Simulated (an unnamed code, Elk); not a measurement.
Band structure of CdS

```xyz
2
Lattice="0.0000 2.9100 2.9100 2.9100 0.0000 2.9100 2.9100 2.9100 0.0000" Properties=species:S:1:pos:R:3 pbc="T T T"
Cd    0.0000    0.0000    0.0000
S     4.3650    4.3650    4.3650
```

Atoms are numbered in the order listed.

The cell is COD entry 1011260, as deposited and not checked against the literature; nothing was relaxed. It is an old determination, and later ones may differ.

Method: DFT, PBE, all-electron APW+lo, Dirac cores, scalar-relativistic bands with second-variational spin-orbit coupling in Elk 11.2.3 with local patches.

The runs use a Γ-centred 8×8×8 k mesh, Fermi–Dirac smearing of 0.0272 eV, R·Kmax = 8 on the mean sphere radius, lmax = 10, no spin polarisation; Elk's stock basis has no local orbital for empty d or f shells, so empty levels can lie too high; the unnamed code's LAPW agrees with Elk's plain run of this crystal within 0.15 eV in the gap (where the two part, Elk's levels and gaps are left out); second-variational spin–orbit splittings of p shells run somewhat low.

Points in fractions of the reciprocal vectors of this cell: Γ (0, 0, 0), X (-0.5, -0.5, 0), U (-0.375, -0.375, 0.25), K (-0.375, 0, 0.375), L (0, 0, 0.5), W (-0.5, -0.25, 0.25). The path joins them by straight lines in the order Γ–X–U–K–Γ–L–W–X; legs that retrace an earlier one aren't tabulated. Energies are in eV from the top of the valence band.

(1) Is there a gap, and where are the band edges?

(2) List the levels between -8 and 6 eV at the symmetry points.

(3) What is the character of the state at the top of the valence band on the path?

(4) What is the character of the state at the bottom of the conduction band on the path?

Answers

(1) 1.13 eV, direct at Γ.

(2) 
Γ: -7.54 (×2), -7.15 (×4), -0.04 (×2), 0.00 (×4), 1.13 (×2)
X: -7.87 (×2), -7.57 (×2), -7.25 (×2), -7.06 (×2), -6.68 (×2), -3.99 (×2), -1.92 (×2), -1.91 (×2), 3.54 (×2), 4.35 (×2)
U: -7.90, -7.79, -7.78, -7.45, -7.28, -7.24, -7.11, -7.03, -6.66, -6.51, -4.00, -3.96, -2.60, -2.55, -1.57, -1.55, 4.22, 4.23, 5.45, 5.46
K: -7.90, -7.79, -7.78, -7.45, -7.28, -7.24, -7.11, -7.03, -6.66, -6.51, -4.00, -3.96, -2.60, -2.55, -1.57, -1.55, 4.22, 4.23, 5.45, 5.46
L: -7.98 (×2), -7.59 (×2), -7.37 (×2), -7.04 (×2), -6.73 (×2), -4.45 (×2), -0.79 (×2), -0.76 (×2), 3.00 (×2)
W: -7.84 (×2), -7.78, -7.44, -7.29, -7.20, -7.09, -7.05, -6.62, -6.47, -3.96, -3.93, -2.35, -2.27, -2.23, -2.20, 5.42, 5.42, 5.44, 5.46

(3) S p 55 %, Cd d 12 % inside the spheres, with 32 % between them (or in higher l).

(4) Cd s 25 %, S s 22 % inside the spheres, with 52 % between them (or in higher l).

Wall times with 2 atoms in the input: unnamed code, 21 s on one thread of Arm Neoverse V2. Each time covers all that its run computed. Some hosts were shared with other jobs. The unnamed code was a development build.
